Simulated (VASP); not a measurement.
Wanted: the native input for a VASP 6.6.1 run.

| Item | Value |
| --- | --- |
| Task | single point |
| Functional | PBE |
| Dispersion | D3(BJ) |
| Potentials or basis | VASP PAW PBE potentials, release 64 (Sb, As) |
| Cutoff | 520 eV |
| k mesh | 9 × 9 × 1 |
| Occupations | gaussian, width 0.02 eV |
| Spin | no spin polarisation |
| Dipole correction | yes |
| Further INCAR settings | ALGO = Normal; EDIFF = 1e-07; NBANDS = 12 |

The structure of SbAs lies in POSCAR:

```
SbAs
1.0
    3.8235948151      0.0000000000      0.0000000000
   -1.9117974075      3.3113302437      0.0000000000
    0.0000000000      0.0000000000     28.8326179144
Sb As
1 1
Direct
    0.3333333333      0.6666666667      0.4736495119
    0.6666666667      0.3333333333      0.5263504881
```

These files were run (other wordings do the same):

INCAR

```
SYSTEM = SbAs
  ALGO = Normal
  DIPOL = 0.5 0.5 0.500
  EDIFF = 1E-7
  ENCUT = 520
  GGA = PE
  IDIPOL = 3
  ISIF = 2
  ISMEAR = 0
  IVDW = 12
  LASPH = .TRUE.
  LCHARG = .FALSE.
  LDIPOL = .TRUE.
  LREAL = .FALSE.
  LWAVE = .FALSE.
  NBANDS = 12
  NELM = 60
  PREC = Accurate
  SIGMA = 0.02
```

KPOINTS

```
k-points
0
G
  9 9 1
  0 0 0
```

Potentials or basis: VASP PAW PBE potentials, release 64 (Sb, As).

Run with:

```bash
$ cat potpaw_PBE.64/Sb/POTCAR potpaw_PBE.64/As/POTCAR > POTCAR
$ mpirun -np 1 vasp_std > vasp.out
```

It gave:

* Largest force: 0.085 eV/Å
* Band gap on the k mesh: 1.41 eV, indirect (least direct gap 1.80 eV)
* Dispersion energy per atom: -0.225 eV

Caveat: spin-orbit coupling is left out, which moves the levels of the heavy elements.

It took 3.5 min on 1 thread of AMD EPYC 7571, with other jobs on the host, peak memory 0.41 GiB.
